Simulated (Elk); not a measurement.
**MoTe2 and the effect of the functional**

```
CELL_PARAMETERS angstrom
3.51820 0.00000 0.00000
-1.75910 3.04685 0.00000
0.00000 0.00000 13.97360
ATOMIC_POSITIONS crystal
Te 0.66667 0.33333 0.37900
Te 0.33333 0.66667 0.87900
Te 0.66667 0.33333 0.12100
Te 0.33333 0.66667 0.62100
Mo 0.66667 0.33333 0.75000
Mo 0.33333 0.66667 0.25000
```

Kept alike: task band structure; k mesh 9 × 9 × 2; occupations fermi-dirac, width 0.05 eV; no spin polarisation. Program: Elk, all-electron APW+lo. The mesh is that of the run's cell of 6 atoms. No spin-orbit coupling.

| functional | band gap (eV) |
| --- | --- |
| LDA | 0.688 |
| PBEsol | 0.692 |
| TB-mBJ | 0.822 |

Spin-orbit coupling, left out here, moves the band edges of heavy atoms and can close or invert small gaps. Gaps are the smaller of the mesh's and the band path's.

What does the functional change here?

The band gap runs from 0.688 (LDA) to 0.822 eV (TB-mBJ). Measured: 0.88 eV at 300 K (arxiv:1407.1219); nearest TB-mBJ, 0.058 eV off. The runs are for a static lattice.

Wall times with 6 atoms in the input: LDA band structure, 63 s; PBEsol band structure, 70 s; TB-mBJ band structure, 14 min. They ran on 8 threads of Arm Neoverse V1. Launch command: `OMP_NUM_THREADS=8 elk`. This isn't a like-for-like benchmark. The hosts were shared with other jobs, which can slow a run.
